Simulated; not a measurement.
Set up this calculation, as the native input.

* Task: single point
* Functional: PBE
* Potentials or basis: built-in PAW
* Cutoff: 420 eV (not typed: the program's choice for these potentials)
* k mesh: 7 × 7 × 7
* Occupations: gaussian, width 0.016 eV
* Spin: no spin polarisation

TlBr:

```
Tl Br
1.0
     3.98000    0.00000    0.00000
     0.00000    3.98000    0.00000
     0.00000    0.00000    3.98000
Tl Br
1 1
Direct
  0.00000 0.00000 0.00000
  0.50000 0.50000 0.50000
```

These files were run (other wordings do the same):

input.yaml

```yaml
crystal:
  lattice:
    - [3.98, 0.0, 0.0]
    - [0.0, 3.98, 0.0]
    - [0.0, 0.0, 3.98]
  atoms:
    - { symbol: Tl, position: [0.0, 0.0, 0.0] }
    - { symbol: Br, position: [0.5, 0.5, 0.5] }
hamiltonian:
  xc: pbe
  pseudopotentials: { kind: paw }
kpoints:
  mp_grid: { grid: [7, 7, 7] }
scf:
  occupations: { method: gaussian, width: 0.016 }
output:
  forces: true
  stress: true
  eigenvalues: true
  write_density: true
  write_potential: true
  elf: true
  volumetric_format: npy
```

Potentials or basis: built-in PAW.

Run with:

```sh
$ dft run input.yaml --threads 2 --pin off --max-ram 5632MiB --backend cpu --events-out ev --progress --plain --runs-dir out
```

It gave:

The pressure is 1.2 GPa. The band gap on the k mesh is 2.29 eV, direct.

Caveat: odd divisions of the mesh miss points on the zone boundary, where band edges often lie, so the gap on the mesh can be too wide; spin-orbit coupling is left out, which as a rule narrows the gap of such compounds by several tenths of an eV.

Wall time 2.1 s on 2 threads of Intel(R) Xeon(R) Processor @ 2.50GHz (Skylake/Cascade Lake), on a shared host, peak memory 0.33 GiB.
